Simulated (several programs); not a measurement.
ZnGeP₂ (I-42d) from semi-empirical methods to plane-wave DFT

Measured values to be reproduced:
- volume: 20.03 Å³ an atom (from the lattice constants; a axis; 300 K; a printed reference work on structure and electronic properties of II-IV-V2 chalcopyrite semiconductors, original work of 1975)

ZnGeP₂ (started from an entry of an open crystallographic database), relaxed with r2SCAN in the unnamed code, was computed with several methods. Space group I-42d (No. 122), tetragonal; a = 5.447 Å, c = 10.731 Å in the conventional setting, 19.90 Å³ an atom. Zn has 4 P at 2.36 Å; Ge has 4 P at 2.33 Å; P has 2 Ge at 2.33 Å and 2 Zn at 2.36 Å. The values are computed, spin-unpolarised.

Space group I-42d (No. 122). a = 5.447 Å, b = 5.447 Å, c = 10.731 Å, α = 90.00°, β = 90.00°, γ = 90.00°
```
atom  site  symmetry       x       y       z
  Zn    4a      -4..  0.0000  0.0000  0.0000
  Ge    4b      -4..  0.5000  0.5000  0.0000
   P    8d       .2.  0.2542  0.2500  0.1250
```

Gaps and times are for a single point on this cell; volume and bulk modulus come from each method's own relaxation or energy curve at fixed shape, which is too stiff where a cell has free coordinates or axes. Times are rough, from shared hosts (Arm Neoverse V1; NVIDIA H100 80GB HBM3). A double dagger marks a value from a curve with shape and coordinates held. PM6 (MOPAC), PM7 (MOPAC), GFN1-xTB (tblite), GFN2-xTB (tblite) treat a cluster of cells at its zone centre, which samples few k points: where these miss a band edge, the gap comes out too large for that reason alone. Gaps from k meshes are read at a limited set of points (mesh, symmetry points, PBE's band edges), so each method's own least gap may be somewhat smaller. xTB and the PM methods were fitted mostly to molecules, and can miss a solid's gap by electronvolts. Minimal bases can be far off for gaps. Times of the plane-wave ladder aren't listed, since it ran on unlike processors and cards. GLLB-SC's gap includes the derivative discontinuity. d marks a direct gap, i an indirect one (no mark: not told apart), a dash a value that wasn't computed or didn't pass its checks.

```tsv
method	kind	gap (eV)	own volume (Å³/atom)	bulk modulus (GPa)	atoms computed	processor time
GFN1-xTB (tblite)	tight binding	1.31	21.67‡	72‡	cluster	–
GFN2-xTB (tblite)	tight binding	1.78	21.10‡	55‡	cluster	–
light PBE (260 eV and a coarse mesh)	light plane-wave	1.23 i	–	–	8	8.2 s
PM6 (MOPAC)	semi-empirical	6.00	–	–	cluster	–
PM7 (MOPAC)	semi-empirical	3.95	18.71‡	205‡	cluster	–
PBE+SOC	semilocal	1.20 i	–	–	8	–
PBE/SZV (CP2K)	small basis	1.70 d	21.57‡	77‡	8	–
PBE	semilocal	1.21 i	20.50	75‡	8	–
r2SCAN	semilocal	1.43 i	19.90	85‡	8	–
PBE/DZVP (CP2K)	small basis	1.23 i	20.70‡	74‡	8	–
GLLB-SC (GPAW)	model potential	1.99	–	–	8	–
HSE06	hybrid	1.89 i	–	–	8	–
PBE0	hybrid	2.54 i	–	–	8	–
```

Against HSE06 (1.89 eV) and with closed or daggered gaps left aside, the nearest gap at the points sampled is that of GLLB-SC (GPAW) (+0.10 eV) and the farthest that of PM6 (MOPAC) (+4.11 eV). HSE06 is only a yardstick of convenience, and nearness to it can be luck.

Volumes against r2SCAN's: PBE +3.0 %.

Comparison with experiment:
- Volume, measured 20.03 Å³ an atom: PBE +2.3 %, r2SCAN -0.7 %.
The calculations are for a static lattice; samples hold vibrations, temperature and, in optical gaps, excitons. A measured value is shown where most reports agree with it, and only for the quantities listed.

Only the rows marked +SOC include spin-orbit coupling.
